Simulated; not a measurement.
# From a trial cell to the properties of MgO

**What was measured.** From “Positive-electrode properties and crystal structures of Mg-rich transition metal oxides for magnesium rechargeable batteries”, 2022, pmc:9613765, for a powder of MgO: lattice constant a 4.2127 ± 0.0001 Å.

From “Electronic structure of alkaline earth and post-transition metal oxides”, 2009, arxiv:0908.1581, for a bulk crystal of MgO: band gap 7.83 eV.

Computed with an electronic-structure code (plane waves, PAW, 420 eV cutoff): PBE, scalar-relativistic, no spin polarisation, Γ-centred 14×14×14 mesh, 0.05 eV Gaussian smearing; PAW files: the program's generated set soft_2.

The chain of runs began from a measured cell (COD), expanded in volume. Of that entry: the cell was measured well above room temperature.

The first cell:

```
CELL_PARAMETERS angstrom
0.00000 2.14224 2.14224
2.14224 0.00000 2.14224
2.14224 2.14224 0.00000
ATOMIC_POSITIONS crystal
Mg 0.00000 0.00000 0.00000
O 0.50000 0.50000 0.50000
```

The steps in volume:

```tsv
run	level	k-mesh	kind	V (Å³/atom)	P (GPa)	E − E(final) (meV/atom)	gap on the mesh (eV)
1	PBE	14×14×14	fixed cell	9.83	-3.1	2.1	4.26
2	PBE	14×14×14	fixed cell	9.63	-0.1	0.0	4.45
```

The final structure (symmetry read at 0.01 Å). The structure is cubic, space group Fm-3m (No. 225). Conventional cell: a = 4.255 Å, b = 4.255 Å, c = 4.255 Å, α = 90.00°, β = 90.00°, γ = 90.00°. Mg (site symmetry m-3m) is surrounded by 6 O at 2.13 Å. Around O (site symmetry m-3m) lie 6 Mg at 2.13 Å. (Shells end 15 % past the nearest neighbour.)

- At the final geometry the gap, band path included, is 4.45 eV.
- The equation of state gives B0 = 149 GPa and B0′ = 3.8.
- Against the elements' standard states, run alike and uncorrected, the formation energy is -2.69 eV/atom.

**Reading the result.**

Formal charges Mg²⁺, O²⁻ balance and leave closed shells on every ion, so a band insulator is expected, and the gap is 4.45 eV.

Within 0.6 eV of the edges the projected states are 100 % O 2p at the top of the valence band and 57 % Mg 3s at the bottom of the conduction band. The lowest excitation takes an electron from O back to Mg, as in ionic insulators.

Bader charges against formal ones: Mg +1.72 (+2), O −1.72 (−2). The cations give up 86 % of the formal charge; Bader charges stay under formal ones because the anions' density reaches into the cations' basins, though a share this high marks a strongly ionic bond.

**Against experiment.** Measured lattice constant a of MgO: 4.2127 Å (powder; “Positive-electrode properties and crystal structures of Mg-rich transition metal oxides for magnesium rechargeable batteries”, 2022, pmc:9613765). This calculation gives 4.255 Å (+1.0 %). 4 values of this kind are on record (4.2118 to 4.21322 Å); this one was drawn at random among those near their median, those with a stated uncertainty first. The calculation is for a static lattice, without zero-point motion or thermal expansion. Measured gap of MgO: 7.83 eV (quoted in “Electronic structure of alkaline earth and post-transition metal oxides”, 2009, arxiv:0908.1581). This calculation gives 4.45 eV (-3.38 eV). Kohn–Sham gaps of semilocal functionals mostly fall below measured ones. Temperature and excitons aren't in the calculation.

Semilocal functionals underestimate band gaps, commonly by a third or more.

Run times: 7 of the runs behind this (PBE single point; inputs of 2 atoms) needed 0.97 to 6.5 s of wall time each (median 1 s), on 4 threads of Arm Neoverse N1. Launch command: `dft run input.yaml --threads 4 --pin off --max-ram 7168MiB --backend cpu --events-out ev --progress --plain --runs-dir out`. The hosts were shared, so the times are rough. The program was a development build.
